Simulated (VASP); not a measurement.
ScPt:

```xyz
2
Lattice="3.2894 0.0000 0.0000 0.0000 3.2894 0.0000 0.0000 0.0000 3.2894" Properties=species:S:1:pos:R:3 pbc="T T T"
Sc    1.6447    1.6447    1.6447
Pt    0.0000    0.0000    0.0000
```

The cell comes from a database or a generator and needn't be the stable form of this composition.

```yaml
Program: VASP 6.6.1
Task: relaxation of cell and atoms
Functional: PBE
Dispersion: D3(BJ)
Potentials_or_basis: VASP PAW PBE potentials, release 64 (Sc_sv, Pt)
Cutoff: 600 eV
k_mesh: 12 × 12 × 12
Occupations: gaussian, width 0.1 eV
Spin: no spin polarisation
```

At the start: pressure -3.4 GPa; volume 17.80 Å³/atom.

Where does the relaxation end?

Over 3 steps the energy falls by 4.6 meV/atom and the volume is 17.38 Å³/atom (-2.3 %); space group Pm-3m (No. 221, to 0.05 Å).

The path:
```tsv
step	energy change (eV)	largest force (eV/Å)	pressure (GPa)	volume (Å³)
1	0.0000	0.0000	-3.42	35.59
2	0.0075	0.0000	5.10	33.67
3	-0.0092	0.0000	-0.02	34.76
```

Final structure:
```
CELL_PARAMETERS angstrom
3.26347 0.00000 0.00000
0.00000 3.26347 0.00000
0.00000 0.00000 3.26347
ATOMIC_POSITIONS crystal
Sc 0.50000 0.50000 0.50000
Pt 0.00000 0.00000 0.00000
```

Caveat: pairwise dispersion overbinds metals, which lowers pressure and volume.

The PBE+D3(BJ) cell relaxation behind this (2 atoms in its input) took 65 s of wall time on one MPI rank of AMD EPYC 9R14 (Zen 4). The command was `mpirun -np 1 vasp_std > vasp.out`. The host was shared with other jobs, which can slow a run.
